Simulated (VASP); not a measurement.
# YbAs (Fm-3m) in VASP: a series of runs, part 2 of 2

VASP 6.6.1. Earlier steps stand in the parts before.

**3. Band structure, revTPSS, collinear spin, ferromagnetic start**

The input, INCAR:

```
PREC = Accurate
ENCUT = 520
EDIFF = 1E-7
ISMEAR = -1
SIGMA = 0.05
LREAL = False
LASPH = True
NELM = 100
ALGO = Normal
ISIF = 2
LWAVE = False
LCHARG = False
ISPIN = 2
MAGMOM = 1 0
LORBIT = 11
LMAXMIX = 6
METAGGA = RTPSS
LMIXTAU = True
```

The input, KPOINTS:

```
regular mesh
0
Gamma
  8 8 8
```

The input, POSCAR:

```
YbAs
1.0
    0.0000000000      2.8490000000      2.8490000000
    2.8490000000      0.0000000000      2.8490000000
    2.8490000000      2.8490000000      0.0000000000
Yb As
1 1
Direct
    0.0000000000      0.0000000000      0.0000000000
    0.5000000000      0.5000000000      0.5000000000
```

The input, KPOINTS_OPT:

```
path GXWKGLUWLK,UX
20
line-mode
reciprocal
 0.0000000000  0.0000000000  0.0000000000  G
 0.5000000000  0.0000000000  0.5000000000  X

 0.5000000000  0.0000000000  0.5000000000  X
 0.5000000000  0.2500000000  0.7500000000  W

 0.5000000000  0.2500000000  0.7500000000  W
 0.3750000000  0.3750000000  0.7500000000  K

 0.3750000000  0.3750000000  0.7500000000  K
 0.0000000000  0.0000000000  0.0000000000  G

 0.0000000000  0.0000000000  0.0000000000  G
 0.5000000000  0.5000000000  0.5000000000  L

 0.5000000000  0.5000000000  0.5000000000  L
 0.6250000000  0.2500000000  0.6250000000  U

 0.6250000000  0.2500000000  0.6250000000  U
 0.5000000000  0.2500000000  0.7500000000  W

 0.5000000000  0.2500000000  0.7500000000  W
 0.5000000000  0.5000000000  0.5000000000  L

 0.5000000000  0.5000000000  0.5000000000  L
 0.3750000000  0.3750000000  0.7500000000  K

 0.6250000000  0.2500000000  0.6250000000  U
 0.5000000000  0.0000000000  0.5000000000  X
```

Potentials or basis: VASP PAW PBE potentials, release 64 (Yb, As).

The run is started by

```sh
> cat potpaw_PBE.64/Yb/POTCAR potpaw_PBE.64/As/POTCAR > POTCAR
> mpirun -np 1 vasp_std > vasp.out
```

Hardware: 1 thread of Intel Xeon Platinum 8488C (Sapphire Rapids), shared host.

It converged, with:

```
Free energy                                           : 31.1660 eV
Pressure                                              : -0.2 GPa
Band gap along the path                               : none (metal or under the smearing width)
Net moment                                            : 0.16 μB per cell
Site moments                                          : Yb +0.15; As +0.00 μB
Valence electrons inside the program's atomic spheres : Yb 21.64; As 2.88
```

Levels at the corners of the path, in eV from the Fermi level:
Spin up:
| point | band 12 | band 13 | band 14 | band 15 | band 16 | band 17 | band 18 | band 19 |
| --- | --- | --- | --- | --- | --- | --- | --- | --- |
| Γ | -0.39 | 1.55 | 1.55 | 1.55 | 2.78 | 2.78 | 2.79 | 3.88 |
| X | -0.44 | -0.35 | 0.35 | 0.35 | 0.55 | 4.64 | 5.17 | 6.75 |
| X | -0.44 | -0.35 | 0.35 | 0.35 | 0.55 | 4.64 | 5.17 | 6.75 |
| W | -0.43 | -0.43 | -0.35 | -0.29 | 4.26 | 4.26 | 5.05 | 6.92 |
| W | -0.43 | -0.43 | -0.35 | -0.29 | 4.26 | 4.26 | 5.05 | 6.78 |
| K | -0.44 | -0.41 | -0.35 | -0.12 | 2.50 | 5.96 | 6.03 | 6.36 |
| K | -0.44 | -0.41 | -0.35 | -0.12 | 2.50 | 5.96 | 6.03 | 6.36 |
| Γ | -0.39 | 1.55 | 1.55 | 1.55 | 2.78 | 2.78 | 2.79 | 3.89 |
| Γ | -0.39 | 1.55 | 1.55 | 1.55 | 2.78 | 2.78 | 2.79 | 3.89 |
| L | -0.44 | -0.44 | -0.39 | -0.36 | 4.72 | 5.74 | 5.74 | 5.76 |
| L | -0.44 | -0.44 | -0.39 | -0.36 | 4.72 | 5.74 | 5.74 | 5.76 |
| U | -0.44 | -0.41 | -0.35 | -0.12 | 2.50 | 5.97 | 6.03 | 6.38 |
| U | -0.44 | -0.41 | -0.35 | -0.12 | 2.50 | 5.96 | 6.03 | 6.36 |
| W | -0.43 | -0.43 | -0.35 | -0.29 | 4.26 | 4.26 | 5.05 | 6.89 |
| W | -0.43 | -0.43 | -0.35 | -0.29 | 4.26 | 4.26 | 5.05 | 6.77 |
| L | -0.44 | -0.44 | -0.39 | -0.36 | 4.72 | 5.74 | 5.74 | 5.76 |
| L | -0.44 | -0.44 | -0.39 | -0.36 | 4.72 | 5.74 | 5.74 | 5.76 |
| K | -0.44 | -0.41 | -0.35 | -0.12 | 2.50 | 5.97 | 6.04 | 6.47 |
| U | -0.44 | -0.41 | -0.35 | -0.12 | 2.50 | 5.96 | 6.03 | 6.37 |
| X | -0.44 | -0.35 | 0.35 | 0.35 | 0.55 | 4.64 | 5.17 | 6.75 |
Spin down:
```tsv
point	band 11	band 12	band 13	band 14	band 15	band 16	band 17	band 18	band 19
Γ	-0.26	-0.26	1.59	1.59	1.59	2.80	2.80	2.80	3.94
X	-0.31	-0.31	-0.22	0.42	0.42	0.56	4.64	5.20	6.78
X	-0.31	-0.31	-0.22	0.42	0.42	0.56	4.64	5.20	6.78
W	-0.31	-0.31	-0.30	-0.22	-0.17	4.27	4.27	5.06	6.80
W	-0.31	-0.31	-0.30	-0.22	-0.17	4.27	4.27	5.06	6.80
K	-0.32	-0.31	-0.29	-0.22	-0.02	2.52	5.97	6.06	6.39
K	-0.32	-0.31	-0.29	-0.22	-0.02	2.52	5.97	6.05	6.39
Γ	-0.26	-0.26	1.59	1.59	1.59	2.80	2.80	2.82	3.92
Γ	-0.26	-0.26	1.59	1.59	1.59	2.80	2.80	2.80	3.91
L	-0.33	-0.30	-0.30	-0.26	-0.23	4.73	5.77	5.77	5.77
L	-0.33	-0.30	-0.30	-0.26	-0.23	4.73	5.77	5.77	5.77
U	-0.32	-0.31	-0.29	-0.22	-0.02	2.52	5.97	6.05	6.39
U	-0.32	-0.31	-0.29	-0.22	-0.02	2.52	5.97	6.05	6.39
W	-0.31	-0.31	-0.30	-0.22	-0.17	4.27	4.27	5.06	6.90
W	-0.31	-0.31	-0.30	-0.22	-0.17	4.27	4.27	5.06	7.01
L	-0.33	-0.30	-0.30	-0.26	-0.23	4.73	5.77	5.77	5.77
L	-0.33	-0.30	-0.30	-0.26	-0.23	4.73	5.77	5.77	5.77
K	-0.32	-0.31	-0.29	-0.22	-0.02	2.52	5.97	6.07	6.39
U	-0.32	-0.31	-0.29	-0.22	-0.02	2.52	5.97	6.06	6.39
X	-0.31	-0.31	-0.22	0.42	0.42	0.56	4.64	5.20	6.78
```

Caveat: the PAW data sets were made with another functional, which shifts forces and pressure a little; spin-orbit coupling is left out, which moves the levels of the heavy elements; without U or exact exchange the f levels are misplaced, which can close gaps and shift moments and volumes. The state reached can hang on the start; a lower one may exist.

**4. Band structure, MS2, collinear spin, ferromagnetic start**

The input, INCAR:

```
  ALGO = Normal
  EDIFF = 1E-6
  ENCUT = 520
  ISIF = 2
  ISMEAR = -1
  ISPIN = 2
  LASPH = T
  LCHARG = F
  LMAXMIX = 6
  LMIXTAU = T
  LORBIT = 11
  LREAL = F
  LWAVE = F
  MAGMOM = 1 0
  METAGGA = MS2
  NELM = 100
  PREC = Accurate
  SIGMA = 0.05
```

The input, KPOINTS:

```
k-points
0
Gamma
  8 8 8
```

POSCAR is that of step 3.

Changes to KPOINTS_OPT since step 3:

```diff
@@ -1,3 +1,3 @@
 path GXWKGLUWLK,UX
-20
+15
 line-mode
```

The run is started by

```sh
> cat potpaw_PBE.64/Yb/POTCAR potpaw_PBE.64/As/POTCAR > POTCAR
> mpirun -np 1 vasp_std > vasp.out
```

Hardware: 1 thread of Intel Xeon Platinum 8488C (Sapphire Rapids), shared host.

Results (log left out):

```yaml
Free_energy: 4.1564 eV
Pressure: -0.9 GPa
Band_gap_along_the_path: none (metal or under the smearing width)
Net_moment: 0.42 μB per cell
Site_moments: Yb +0.42; As +0.01 μB
Valence_electrons_inside_the_program's_atomic_spheres: Yb 21.84; As 2.88
```

Levels at the corners of the path, in eV from the Fermi level:
Spin up:
```csv
point,band 12,band 13,band 14,band 15,band 16,band 17,band 18,band 19
Γ,-0.82,1.48,1.48,1.48,2.78,2.78,2.78,3.83
X,-0.86,-0.86,0.19,0.19,0.60,4.32,5.11,6.70
X,-0.86,-0.86,0.19,0.19,0.60,4.32,5.11,6.71
W,-0.86,-0.86,-0.84,-0.70,4.27,4.27,4.83,6.72
W,-0.86,-0.86,-0.84,-0.70,4.27,4.27,4.83,6.74
K,-0.86,-0.86,-0.83,-0.39,2.49,5.75,6.00,6.35
K,-0.86,-0.86,-0.83,-0.39,2.49,5.75,6.02,6.39
Γ,-0.82,1.48,1.48,1.48,2.78,2.78,2.78,3.85
Γ,-0.82,1.48,1.48,1.48,2.78,2.78,2.79,3.84
L,-0.87,-0.85,-0.85,-0.82,4.85,5.69,5.71,5.71
L,-0.87,-0.85,-0.85,-0.82,4.85,5.69,5.71,5.71
U,-0.86,-0.86,-0.83,-0.39,2.49,5.75,6.00,6.35
U,-0.86,-0.86,-0.83,-0.39,2.49,5.75,6.02,6.46
W,-0.86,-0.86,-0.84,-0.70,4.27,4.27,4.83,6.91
W,-0.86,-0.86,-0.84,-0.70,4.27,4.27,4.83,6.78
L,-0.87,-0.85,-0.85,-0.82,4.85,5.69,5.71,5.71
L,-0.87,-0.85,-0.85,-0.82,4.85,5.69,5.71,5.71
K,-0.86,-0.86,-0.83,-0.39,2.49,5.75,6.00,6.35
U,-0.86,-0.86,-0.83,-0.39,2.49,5.75,6.00,6.35
X,-0.86,-0.86,0.19,0.19,0.60,4.32,5.11,6.70
```
Spin down:
```
point  band 12  band 13  band 14  band 15  band 16  band 17  band 18  band 19
    Γ    -0.11     1.58     1.58     1.58     2.83     2.83     2.83     3.87
    X    -0.42    -0.03     0.30     0.30     0.63     4.40     5.16     6.80
    X    -0.42    -0.03     0.30     0.30     0.63     4.40     5.16     6.80
    W    -0.42    -0.42    -0.39    -0.03     4.32     4.32     4.90     6.83
    W    -0.42    -0.42    -0.39    -0.03     4.32     4.32     4.89     6.84
    K    -0.42    -0.41    -0.23    -0.03     2.54     5.84     6.17     6.44
    K    -0.42    -0.41    -0.23    -0.03     2.54     5.82     6.08     6.43
    Γ    -0.11     1.58     1.58     1.58     2.83     2.83     2.83     3.88
    Γ    -0.11     1.58     1.58     1.58     2.83     2.83     2.83     3.87
    L    -0.43    -0.41    -0.41    -0.05     4.88     5.76     5.78     5.79
    L    -0.43    -0.41    -0.41    -0.05     4.88     5.76     5.78     5.79
    U    -0.42    -0.41    -0.23    -0.03     2.54     5.85     6.10     6.44
    U    -0.42    -0.41    -0.23    -0.03     2.54     5.84     6.09     6.42
    W    -0.42    -0.42    -0.39    -0.03     4.32     4.32     4.89     6.86
    W    -0.42    -0.42    -0.39    -0.03     4.32     4.32     4.89     6.82
    L    -0.43    -0.41    -0.41    -0.05     4.88     5.77     5.78     5.79
    L    -0.43    -0.41    -0.41    -0.05     4.88     5.76     5.79     5.79
    K    -0.42    -0.41    -0.23    -0.03     2.54     5.84     6.08     6.56
    U    -0.42    -0.41    -0.23    -0.03     2.54     5.86     6.14     6.58
    X    -0.42    -0.03     0.30     0.30     0.63     4.40     5.16     6.79
```

Caveat: the PAW data sets were made with another functional, which shifts forces and pressure a little; spin-orbit coupling is left out, which moves the levels of the heavy elements; without U or exact exchange the f levels are misplaced, which can close gaps and shift moments and volumes. The state reached can hang on the start; a lower one may exist.

**5. Summary**

```csv
level,further INCAR settings,pressure (GPa),moment (μB)
TPSS,ALGO = Normal; EDIFF = 1e-06,1.4,0.14
revTPSS,ALGO = Normal; EDIFF = 1e-07,-0.2,0.16
MS2,ALGO = Normal; EDIFF = 1e-06,-0.9,0.42
```

Alike in all rows: task band structure; potentials or basis VASP PAW PBE potentials, release 64 (Yb, As); spin collinear, ferromagnetic start; cell as given; k mesh 8 × 8 × 8; cutoff (eV) 520; smearing fermi-dirac 0.05 eV.

The pressure there spans -0.9 GPa (MS2) to 1.4 GPa (TPSS); a positive pressure means that this level wants a larger cell, a negative one a smaller.

Caveats: the PAW data sets were made with another functional, which shifts forces and pressure a little; spin-orbit coupling is left out, which moves the levels of the heavy elements; without U or exact exchange the f levels are misplaced, which can close gaps and shift moments and volumes.

Absolute energies hang on the potentials; compare differences alone.
